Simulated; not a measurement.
**Where the states of Th2N3 lie**

```
CELL_PARAMETERS angstrom
3.88550 0.00000 0.00000
-1.94275 3.36494 0.00000
0.00000 0.00000 6.18460
ATOMIC_POSITIONS crystal
Th 0.33333 0.66667 0.24168
Th 0.66667 0.33333 0.75832
N 0.00000 0.00000 0.00000
N 0.33333 0.66667 0.64973
N 0.66667 0.33333 0.35027
```

The structure is an experimental refinement, used without relaxation.

No spin–orbit coupling, which matters for the heavy atoms here.

Computed with an electronic-structure code, DFT, PBE, all-electron LAPW, scalar-relativistic.

Settings: a Γ-centred 6×6×4 k mesh, Fermi–Dirac smearing of 0.02 eV, basis error target 0.5 meV/atom, no spin polarisation; the mesh is coarse along some axis.

States per eV and cell, averaged over 0.6 eV, from -12.4 to 4.2 eV, with energies (bin centres) from the Fermi level; empty bins are left out. The partial columns, the largest 3 alone, are projections on Löwdin-orthogonalised atomic shells (those that the program's projection atoms carry: the occupied ones and, for some elements, an empty d or f shell; other empty shells have no column), summed over atoms of an element. Weights on diffuse s and p shells depend on that basis and aren't pure angular character.

| E (eV) | total | N 2p | Th 5f | Th 6d |
| --- | --- | --- | --- | --- |
| -12.2 | 0.35 | 0.00 | 0.01 | 0.06 |
| -11.6 | 3.01 | 0.03 | 0.06 | 0.52 |
| -11.0 | 1.07 | 0.02 | 0.02 | 0.12 |
| -10.4 | 3.69 | 0.05 | 0.08 | 0.40 |
| -9.8 | 1.85 | 0.02 | 0.04 | 0.14 |
| -9.2 | 0.03 | 0.00 | 0.00 | 0.00 |
| -3.8 | 0.30 | 0.16 | 0.01 | 0.09 |
| -3.2 | 2.83 | 1.64 | 0.09 | 0.83 |
| -2.6 | 5.03 | 3.01 | 0.18 | 1.49 |
| -2.0 | 5.02 | 3.20 | 0.26 | 1.20 |
| -1.4 | 4.51 | 3.01 | 0.36 | 0.81 |
| -0.8 | 5.26 | 3.68 | 0.54 | 0.68 |
| -0.2 | 5.97 | 4.45 | 0.82 | 0.37 |
| 0.4 | 1.08 | 0.83 | 0.13 | 0.05 |
| 2.8 | 2.30 | 0.21 | 0.98 | 1.02 |
| 3.4 | 4.73 | 0.32 | 2.69 | 1.54 |
| 4.0 | 5.08 | 0.16 | 3.98 | 0.77 |

(1) Where is the centre of the filled Th 5f states between -14 eV and the top of the filled states?

Answers

(1) -2.03 eV from the Fermi level.

Run time: a run of the calculation behind this (5 atoms in its input) took 96 s of wall time on 2 threads (processor not recorded). The program was a development build.
